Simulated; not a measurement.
MnAu2: convergence with smearing width

Input of the first run (smearing width 0.3 eV); the others differ in this setting and in those tied to it:

input.yaml

```yaml
crystal:
  lattice:
    - [-1.6815, 1.6815, 4.296]
    - [1.6815, -1.6815, 4.296]
    - [1.6815, 1.6815, -4.296]
  atoms:
    - { symbol: Au, position: [0.65, 0.65, 0.0] }
    - { symbol: Au, position: [0.35, 0.35, 0.0] }
    - { symbol: Mn, position: [0.0, 0.0, 0.0], spin: 4.0 }
hamiltonian:
  xc: r2scan
  pseudopotentials: { kind: nc, source: spms }
magnetization:
  spin_polarized: true
kpoints:
  mp_grid: { grid: [9, 9, 9] }
scf:
  occupations: { method: fermi_dirac, width: 0.3 }
output:
  forces: true
  stress: true
  eigenvalues: true
```

Potentials or basis: SPMS NC.

The run is started by

```console
$ dft run input.yaml --threads 2 --pin off --max-ram 5632MiB --backend cpu --events-out ev --progress --plain --runs-dir out
```

Hardware: 2 threads of Arm Neoverse V2, with other jobs on the host.

```
smearing width  energy less the tightest run, at zero smearing (meV/atom)  pressure (GPa)  largest force (eV/Å)  absolute moment (μB)  SCF cycles  CPU time (s)  peak memory (GiB)
        0.3 eV                                                       5.55            5.95                 1.983                  4.49          15            96               0.95
        0.2 eV                                                       2.02            5.72                 1.975                  4.52          15            93               0.94
       0.15 eV                                                       1.20            5.61                 1.971                  4.52          15            92               0.93
        0.1 eV                                                       0.47            5.50                 1.969                  4.52          15            92               0.93
       0.05 eV                                                       0.05            5.44                 1.966                  4.53          15            91               0.93
      0.025 eV                                                      -0.01            5.46                 1.960                  4.53          15            91               0.93
       0.01 eV                                                       0.00            5.51                 1.953                  4.53          12            81               0.93
      0.005 eV                                                       0.00            5.53                 1.949                  4.53          12            84               0.93
```

Against the tightest run, the energy stays within 1 meV/atom from 0.1 eV on; the pressure stays within 0.1 GPa from 0.15 eV on; the largest force stays within 0.005 eV/Å from 0.01 eV on; the absolute moment stays within 0.02 μB from 0.2 eV on. Narrower smearing needs a denser k mesh, so at a fixed mesh the narrowest width isn't the most accurate. The tightest run that finished is the yardstick and may itself not be fully converged.

Caveat, for the tightest run too: the meta-GGA runs on potentials made for a GGA; the magnetic or orbital state may not be the lowest; the potentials were made for another functional, which shifts forces and pressure. Spin-orbit coupling is left out, which matters for the levels of Au.
